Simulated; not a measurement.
Computed with DFT PBE, scalar-relativistic, plane waves, PAW. Settings: cutoff 420 eV, Γ-centred meshes spaced at most about 0.3 Å⁻¹, and about 0.25 Å⁻¹ or finer for metals (2π included), Gaussian smearing. No spin polarisation.

All energies are static (0 K, no zero-point motion).

Two relaxed structures of CdSe2:

A.

```
CELL_PARAMETERS angstrom
3.34741 1.93263 3.65906
-3.34741 1.93263 3.65906
0.00000 -3.86526 3.65906
ATOMIC_POSITIONS crystal
Cd 0.33823 0.33823 0.33823
Cd 0.66177 0.66177 0.66177
Se 0.84736 0.15264 0.50000
Se 0.50000 0.84736 0.15264
Se 0.15264 0.50000 0.84736
Se 0.00000 0.00000 0.00000
```

B.

```
CELL_PARAMETERS angstrom
3.72118 0.00000 0.00000
0.00000 3.72118 0.00000
0.00000 0.00000 5.45019
ATOMIC_POSITIONS crystal
Cd 0.00000 0.00000 0.00000
Se 0.50000 0.50000 0.26899
Se 0.50000 0.50000 0.73101
```

Question: Which would you expect to be lower, and how large is the difference?

Answer: A is lower, by 27 meV/atom. A has space group R32 (No. 155), 23.7 Å³/atom and no gap on its mesh; B has space group P4/mmm (No. 123), 25.2 Å³/atom and no gap. Counting Se atoms around Cd (those within 1.25 times the shortest such distance or 1.15 times the sum of covalent radii, 1.27 where that leaves under three), A has Cd 6 and B has Cd 8. B holds Se–Se pairs (shortest 2.52 Å); in A the shortest Se–Se distance is 2.85 Å, near bonding range too. The denser one is the lower, and pressure would at first widen the difference. In A, Cd is surrounded by 6 Se at 2.89–2.93 Å; Se on a site of symmetry 2 has 2 Se at 2.85 Å and 4 Cd at 2.89–2.93 Å; Se on a site of symmetry 32 is surrounded by 6 Se at 2.85 Å. In B, around Cd lie 8 Se at 3.01 Å and 4 Cd at 3.72 Å; Se has 1 Se at 2.52 Å, 1 Se at 2.93 Å and 4 Cd at 3.01 Å. Both come from invented guesses. The lowest form computed isn't among them: it has the pyrite type, space group Pa-3 (No. 205), 25.5 Å³/atom, is reached from a Materials Project cell and lies 268 meV/atom below the best shown.

The k mesh leaves some 4 meV/atom of noise in the energy of each metallic cell. Cells relaxed within their symmetry can be saddle points. Some structure types and database cells were kept out of the candidates from the start, so a known form may be missing.
